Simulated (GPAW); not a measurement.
# MoW (Cmmm) in GPAW: reference runs

How does MoW come out in PBE? The cell is run as given and disturbed.

Program: GPAW 26.7.0. These are calculated values, not measurements. Logs are shortened: lines on timing, memory, paths and dates and some standing lists are left out, and cuts for length are marked. The log counts tension as positive stress, the text compression.

## (1) The structure

The structure is orthorhombic, space group Cmmm (No. 65). The conventional cell has a = 3.159 Å, b = 4.469 Å, c = 4.487 Å, α = 90.00°, β = 90.00°, γ = 90.00°. W (site symmetry mmm) has 4 W at 2.74 Å and 4 Mo at 2.74 Å as nearest neighbours. Around Mo (site symmetry mmm) lie 4 Mo at 2.74 Å and 4 W at 2.74 Å.

The cell comes from a database or a generator and needn't be the stable form of this composition.

## (2) Single point, PBE

run.py reads:

```python
from ase import Atoms
from ase.dft.bandgap import bandgap
from ase.io import write
from ase.units import Bohr, GPa
from gpaw import GPAW, PW
from gpaw.elf import elf_from_dft_calculation

atoms = Atoms(['W', 'Mo'],
              cell=[[1.5792827, -2.23429939, 0.0],
                    [1.5792827, 2.23429939, 0.0],
                    [0.0, 0.0, 4.48659404]],
              scaled_positions=[[0.5, 0.5, 0.5],
                                [0.0, 0.0, 0.0]],
              pbc=True)

calc = GPAW(mode=PW(600),
            xc='PBE',
            kpts={'size': (10, 10, 6), 'gamma': True},
            occupations={'name': 'fermi-dirac', 'width': 0.05},
            nbands=27,
            convergence={'density': 1e-05, 'energy': 1e-05},
            maxiter=150,
            txt='gpaw.txt')
atoms.calc = calc
energy = atoms.get_potential_energy()
forces = atoms.get_forces()
stress = atoms.get_stress()
calc.write('gs.gpw')
write('result.traj', atoms)
print(f'Energy: {energy:.6f} eV')
print('Forces (eV/A):')
print(forces.round(4))
print('Stress (GPa):', (stress / GPa).round(3))
print('Fermi level:', round(calc.get_fermi_level(), 4), 'eV')
print(f'Gap: {bandgap(calc)[0]:.4f} eV, direct: {bandgap(calc, direct=True)[0]:.4f} eV')

# fields on the real-space grid
write('density.cube', atoms, data=calc.get_pseudo_density() * Bohr**3)
write('potential.cube', atoms, data=calc.get_electrostatic_potential())
write('elf.cube', atoms, data=elf_from_dft_calculation(calc).data)
```

Potentials or basis: GPAW PAW data sets (gpaw-data 1.2.1), pw.

Started as:

```
> OMP_NUM_THREADS=1 python run.py
```

gpaw.txt:

```text
__  _  _
 | _ |_)|_||  |
 |__||  | ||/\| - 26.7.0

Input parameters:
  mode=PW(ecut=600.0),
  convergence={'density': 1e-05, 'energy': 1e-05},
  kpts=MonkhorstPack(size=(10, 10, 6), gamma=True),
  maxiter=150,
  nbands=27,
  occupations=Occupations(name='fermi-dirac', width=0.05),
  xc=XC(name='PBE')

Diagonalizing LCAO Hamiltonian
Converting LCAO to pw mode

           W

       Mo

Atoms  # Å, Bohr magnetons
|   | symbol |        x |        y |        z |    initial magnetic moments |
|---|--------|----------|----------|----------|-----------------------------|
| 0 |      W | 1.579283 | 0.000000 | 2.243297 | ( 0.0000,  0.0000,  0.0000) |
| 1 |     Mo | 0.000000 | 0.000000 | 0.000000 | ( 0.0000,  0.0000,  0.0000) |

Unit cell  # Å
| periodic |        x |         y |        z |  lengths |     angles |
|----------|----------|-----------|----------|----------|------------|
|      yes | 1.579283 | -2.234299 | 0.000000 | 2.736097 |  90.000000 |
|      yes | 1.579283 |  2.234299 | 0.000000 | 2.736097 |  90.000000 |
|      yes | 0.000000 |  0.000000 | 4.486594 | 4.486594 | 109.491928 |

Number of symmetries: 8
Symmetry operations  # r_c * U_cc + t_c -> r_c
|   | kind |            matrix            |
|---|------|------------------------------|
| 0 |  E   |  1, 0, 0,  0, 1, 0,  0, 0, 1 |
| 1 |  σ   |  1, 0, 0,  0, 1, 0,  0, 0,-1 |
| 2 |  σ   |  0, 1, 0,  1, 0, 0,  0, 0, 1 |
| 3 |  C2  |  0, 1, 0,  1, 0, 0,  0, 0,-1 |
| 4 |  σ   |  0,-1, 0, -1, 0, 0,  0, 0, 1 |
| 5 |  C2  |  0,-1, 0, -1, 0, 0,  0, 0,-1 |
| 6 |  C2  | -1, 0, 0,  0,-1, 0,  0, 0, 1 |
| 7 |  i   | -1, 0, 0,  0,-1, 0,  0, 0,-1 |

BZ-sampling:
  Number of BZ points: 600
  Number of IBZ points: 124

  Monkhorst-Pack size: [10, 10, 6]
  Monkhorst-Pack shift: [0.05, 0.05, 0.08333333333333333]

K-points  # in reciprocal-cell coordinates
|     |                                coordinates |     weight |
|-----|--------------------------------------------|------------|
|   0 | (  0.00000000,   0.00000000,   0.00000000) | 0.00166667 |
|   1 | (  0.00000000,   0.00000000,   0.16666667) | 0.00333333 |
|   2 | (  0.00000000,   0.00000000,   0.33333333) | 0.00333333 |
|   3 | (  0.00000000,   0.00000000,   0.50000000) | 0.00166667 |
|   4 | (  0.10000000,  -0.10000000,   0.00000000) | 0.00333333 |
|   5 | (  0.10000000,  -0.10000000,   0.16666667) | 0.00666667 |
|   6 | (  0.10000000,  -0.10000000,   0.33333333) | 0.00666667 |
|   7 | (  0.10000000,  -0.10000000,   0.50000000) | 0.00333333 |
|   8 | (  0.10000000,   0.00000000,   0.00000000) | 0.00666667 |
|   9 | (  0.10000000,   0.00000000,   0.16666667) | 0.01333333 |
| ... |                                            |            |
| 123 | (  0.50000000,   0.50000000,   0.50000000) | 0.00166667 |

Plane wave coefficients: 1075
Cutoff: 600.0 eV

Spin-components: 1 (collinear spins)
Bands:           27
Projectors:      12
Spin-degeneracy: 2
Datatype:        complex128

Parallelization:
  kpt:    1
  domain: 1
  band:   1

Density:
  Valence electrons: 28.0
  Components: 1
  Grid points: [16 16 27]
  Charge: 0.0  # |e|

Potential:
  Grid points: [16 16 27]

species:
  W:
    name:    Tungsten
    Z:       74.0
    valence: 14
    core:    60
    charge:  0.0  # [|e|]
    compensation charges:
      type: gauss
      rc: 0.40  # [Å]
      lmax: 2
    cutoffs:
      filter: 2.36  # [Å]
      core: 3.02  # [Å]
    projectors
    | kind |    occ | energy [eV] | rcut [Å] |
    |------|--------|-------------|----------|
    |   5s |  2.000 |     -78.830 |    1.344 |
    |   6s |  2.000 |      -5.697 |    1.344 |
    |   5p |  6.000 |     -43.233 |    1.355 |
    |   6p |  0.000 |      -1.367 |    1.355 |
    |   5d |  4.000 |      -4.494 |    1.228 |
    |    d |        |      22.717 |    1.228 |

    Using partial waves for W as LCAO basis

  Mo:
    name:    Molybdenum
    Z:       42.0
    valence: 14
    core:    28
    charge:  0.0  # [|e|]
    compensation charges:
      type: gauss
      rc: 0.38  # [Å]
      lmax: 2
    cutoffs:
      filter: 2.16  # [Å]
      core: 1.42  # [Å]
    projectors
    | kind |    occ | energy [eV] | rcut [Å] |
    |------|--------|-------------|----------|
    |   4s |  2.000 |     -64.307 |    1.238 |
    |   5s |  1.000 |      -4.084 |    1.238 |
    |   4p |  6.000 |     -38.491 |    1.296 |
    |   5p |  0.000 |      -1.044 |    1.296 |
    |   4d |  5.000 |      -3.754 |    1.296 |
    |    d |        |      23.458 |    1.296 |

    Using partial waves for Mo as LCAO basis

Reference energy: -548905.744287  # eV

eigensolver:
  PPCG
  Converge bands: occupied
  niter=2

density mixing:
  MSR1-Mixer
  Pratt-step length: 0.05
  Maximum mixing coefficient: 0.75
  Old densities: 10
  SVD Regularization: 0.005
  Good broyden scale: 1.0
  Trust region scale: 1.0
  Backstep threshold: 4.0
  History deletion threshold: 6.0
  Fourier metric: weight=20.0, sigma=0.015

occupation numbers:
  Fermi-Dirac:
    width: 0.0500  # eV

poisson solver:
  ecut: 4800.0  # eV

xc functional:
  name: PBE with 2 nearest neighbor stencil

convergence criteria:
[... 6 lines left out ...]
|iter     | |      energy | eigst |  dens |
|---------|-|-------------|-------|-------|
|iter:   1| |  -24.462508 | +0.20 |       |
|iter:   2| |  -23.919172 | -2.30 | -1.05 |
|iter:   3| |  -22.977050 | -1.77 | -1.11 |
|iter:   4| |  -22.824646 | -2.12 | -1.45 |
|iter:   5| |  -22.827874 | -3.89 | -2.03 |
|iter:   6| |  -22.829383 | -4.22 | -2.32 |
|iter:   7| |  -22.829296 | -5.61 | -3.19 |
|iter:   8| |  -22.829297c| -6.90 | -3.72 |
|iter:   9| |  -22.829297c| -7.89c| -4.34 |
|iter:  10| |  -22.829297c| -8.23c| -4.98 |
|iter:  11| |  -22.829297c| -8.98c| -5.67c|

Converged in 11 steps
Energy contributions relative to reference atoms: (reference = -548905.744287)

Energy contributions:
  Kinetic:          -6.003487
  Coulomb:          -1.336223
  Zero:             -0.262749
  External:          0.000000
  Xc:              -15.221099
  Entropy:          -0.011476
  Spinorbit:         0.000000
  ----------------------------
  Free energy:     -22.835035
  Extrapolated:    -22.829297

dipole moment: (-11.819507, -0.000000, -16.789055)  # |e|*Ang

Fermi level: 14.018
Eigenvalues  # (at kpt = [0.000, 0.000, 0.000])
| band index |      eig [eV] | occ [0-2] |
|------------|---------------|-----------|
|          0 |       -59.926 |     2.000 |
|        ... |               |           |
|          6 |       -20.906 |     2.000 |
|          7 |       -20.733 |     2.000 |
|          8 |         5.441 |     2.000 |
|          9 |         8.421 |     2.000 |
|         10 |        10.558 |     2.000 |
|         11 |        12.667 |     2.000 |
|         12 |        12.673 |     2.000 |
|         13 |        12.740 |     2.000 |
|         14 |        15.057 |     0.000 |
|         15 |        15.550 |     0.000 |
|         16 |        15.710 |     0.000 |
|         17 |        16.207 |     0.000 |
|         18 |        16.882 |     0.000 |
|         19 |        19.327 |     0.000 |
|         20 |        25.228 |     0.000 |
|         21 |        25.880 |     0.000 |
|        ... |               |           |
|         26 |        36.732 |     0.000 |

No gap
No difference between direct/indirect transitions

Forces  # eV/Ang
|        x |       y |       z |
|----------|---------|---------|
|  0.00000 | 0.00000 | 0.00000 |  # W    0
| -0.00000 | 0.00000 | 0.00000 |  # Mo   1

Stress tensor  # eV/Ang^3
|         x |         y |         z |
|-----------|-----------|-----------|
| -0.019711 |  0.000000 |  0.000000 |
|  0.000000 | -0.014131 |  0.000000 |
|  0.000000 |  0.000000 | -0.008015 |

# Writing to gs.gpw (mode='')
```

Wall time 54 s (1 thread of Arm Neoverse V2, shared host); peak memory 0.21 GiB.

Results:

```
Free energy            : -22.8350 eV
Pressure               : 2.2 GPa
Band gap on the k mesh : none (metal or under the smearing width)
```

Stress tensor (GPa, compression positive):
```
3.16 0.00 0.00
0.00 2.26 0.00
0.00 0.00 1.28
```

Levels at points of the mesh, in eV from the Fermi level:
| k point | band 11 | band 12 | band 13 | band 14 | band 15 | band 16 | band 17 | band 18 |
| --- | --- | --- | --- | --- | --- | --- | --- | --- |
| (0.00, 0.00, 0.00) | -3.46 | -1.35 | -1.35 | -1.28 | 1.04 | 1.53 | 1.69 | 2.19 |
| (0.00, 0.00, 0.50) | -2.53 | -2.53 | -1.83 | -1.69 | 0.91 | 0.99 | 1.63 | 1.66 |
| (0.50, 0.00, 0.00) | -3.15 | -3.09 | -2.08 | -1.90 | 1.15 | 1.90 | 2.31 | 3.15 |
| (0.50, 0.00, 0.50) | -3.50 | -3.44 | 0.91 | 1.27 | 1.55 | 1.89 | 2.56 | 2.97 |
| (0.50, 0.50, 0.00) | -5.51 | -3.43 | 1.09 | 1.77 | 2.56 | 4.06 | 4.41 | 4.44 |
| (0.50, 0.50, 0.50) | -3.53 | -3.49 | -0.91 | -0.56 | 0.12 | 0.27 | 4.16 | 5.67 |

## (3) Single point, PBE (atoms moved at random, drawn with an rms of 0.05 Å)

run.py: that of step 2 with these lines changed.

```diff
@@ -3,5 +3,4 @@
 from ase.io import write
-from ase.units import Bohr, GPa
+from ase.units import GPa
 from gpaw import GPAW, PW
-from gpaw.elf import elf_from_dft_calculation
 
@@ -11,4 +10,4 @@
                     [0.0, 0.0, 4.48659404]],
-              scaled_positions=[[0.5, 0.5, 0.5],
-                                [0.0, 0.0, 0.0]],
+              scaled_positions=[[0.507608, 0.517117, 0.506368],
+                                [0.007107, 0.003445, 0.011405]],
               pbc=True)
@@ -35,6 +34 @@
 print(f'Gap: {bandgap(calc)[0]:.4f} eV, direct: {bandgap(calc, direct=True)[0]:.4f} eV')
-
-# fields on the real-space grid
-write('density.cube', atoms, data=calc.get_pseudo_density() * Bohr**3)
-write('potential.cube', atoms, data=calc.get_electrostatic_potential())
-write('elf.cube', atoms, data=elf_from_dft_calculation(calc).data)
```

Potentials or basis: GPAW PAW data sets (gpaw-data 1.2.1), pw.

Started as:

```
> OMP_NUM_THREADS=1 python run.py
```

Run time: 2.1 min. Hardware: 1 thread of Arm Neoverse V2, shared host; peak memory 0.34 GiB.

The run converged. Its results:

```yaml
Free_energy: -22.8273 eV
Pressure: 2.4 GPa
Largest_force: 0.398 eV/Å
Band_gap_on_the_k_mesh: none (metal or under the smearing width)
```

Forces on the atoms (eV/Å):
```
W   -0.103 -0.192  0.332
Mo   0.103  0.192 -0.332
```

Stress tensor (GPa, compression positive):
```
 3.25  0.00 -0.04
 0.00  2.31 -0.09
-0.04 -0.09  1.50
```

Levels at points of the mesh, in eV from the Fermi level:
```tsv
k point	band 10	band 11	band 12	band 13	band 14	band 15	band 16	band 17	band 18	band 19
(0.00, 0.00, 0.00)	-5.59	-3.46	-1.35	-1.34	-1.27	1.04	1.53	1.69	2.19	2.87
(0.00, 0.00, 0.50)	-5.42	-2.58	-2.47	-1.89	-1.63	0.90	0.99	1.57	1.66	1.76
(0.00, 0.50, 0.00)	-4.05	-3.24	-2.98	-2.07	-1.90	1.14	1.92	2.32	3.15	5.81
(0.00, 0.50, 0.50)	-5.47	-3.50	-3.44	0.91	1.27	1.55	1.89	2.57	2.97	4.91
(0.50, 0.00, 0.00)	-4.05	-3.14	-3.08	-2.09	-1.88	1.13	1.94	2.32	3.15	5.81
(0.50, 0.00, 0.50)	-5.47	-3.50	-3.44	0.91	1.27	1.55	1.89	2.56	2.97	4.90
(0.50, 0.50, 0.00)	-5.58	-5.51	-3.42	1.09	1.77	2.55	4.07	4.40	4.45	5.79
(0.50, 0.50, 0.50)	-4.43	-3.57	-3.44	-0.95	-0.53	0.13	0.30	4.16	5.67	6.78
```

Spin-orbit coupling is left out, which matters for the levels of W.
